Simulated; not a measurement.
Runs of the program on HfTe2. Symmetry: P-3m1, No. 164, trigonal system. Conventional cell: a = 3.992 Å, b = 3.992 Å, c = 7.032 Å, α = 90.00°, β = 90.00°, γ = 120.00°. Hf (site symmetry -3m) is surrounded by 6 Te at 2.89 Å. Around Te (site symmetry 3m) lie 3 Hf at 2.89 Å. The cell is a database's computed one.

```csv
task,level,cell,k mesh,smearing,points for each segment of the path,atoms under strain,mesh quality,gap on the mesh (eV),pressure (GPa)
phonons,PBE,as given,6 × 6 × 3,fermi-dirac 0.05 eV,-,-,not flagged,none,-
band structure,HSEsol,as given,4 × 4 × 2,fermi-dirac 0.05 eV,4,-,coarse,none,-1.4
elastic constants,PBE,as given,6 × 6 × 3,fermi-dirac 0.05 eV,-,relaxed,not flagged,none,-0.2
relaxation of cell and atoms,B3LYP+D4,relaxed,5 × 5 × 3,gaussian 0.05 eV,-,-,not flagged,(a),0.0
phonons,PBEsol,as given,6 × 6 × 3,fermi-dirac 0.05 eV,-,-,not flagged,none,-
```

Alike in all rows: potentials or basis built-in PAW; no spin polarisation; cutoff (eV) 420.

Task: Fill in the values left out.

Result: (a) 0.71.

Caveats: some runs use coarse meshes; this functional lacks dispersion, which binds the layers, so the pressure and a relaxed spacing across them are unreliable (some runs); the PAW data sets come from PBE, with cores solved anew for the run's functional, which leaves a small shift of forces and pressure (some runs); spin-orbit coupling is left out, which moves the levels of the heavy elements (some runs); the thresholds are loose for stress (some runs); elastic constants of metals need much finer meshes, so these are rough (some runs); odd divisions of the mesh miss points on the zone boundary, where band edges often lie, so the gap on the mesh can be too wide (some runs); the plane-wave basis is chosen anew once the cell has moved, so the energies of steps on either side of that aren't comparable (some runs).

A k mesh can miss the band edges, and the runs leave out spin-orbit coupling on Hf, Te.

A gap of «none» marks a metal or a gap under the smearing width.

Wall times: PBE phonon run, 49 s; PBEsol phonon run, 59 s; PBE elastic-constant run (3 atoms), 2.4 min; HSEsol band structure (3 atoms), 8.4 min; B3LYP+D4 cell relaxation (3 atoms), 11 min. They ran on 2 threads of Intel Xeon at 2.5 GHz (Skylake/Cascade Lake). Launch command: `dft run input.yaml --threads 2 --pin off --max-ram 5632MiB --backend cpu --events-out ev --progress --plain --runs-dir out`. This isn't a like-for-like benchmark. The hosts were shared, so the times are rough. The program was a development build.
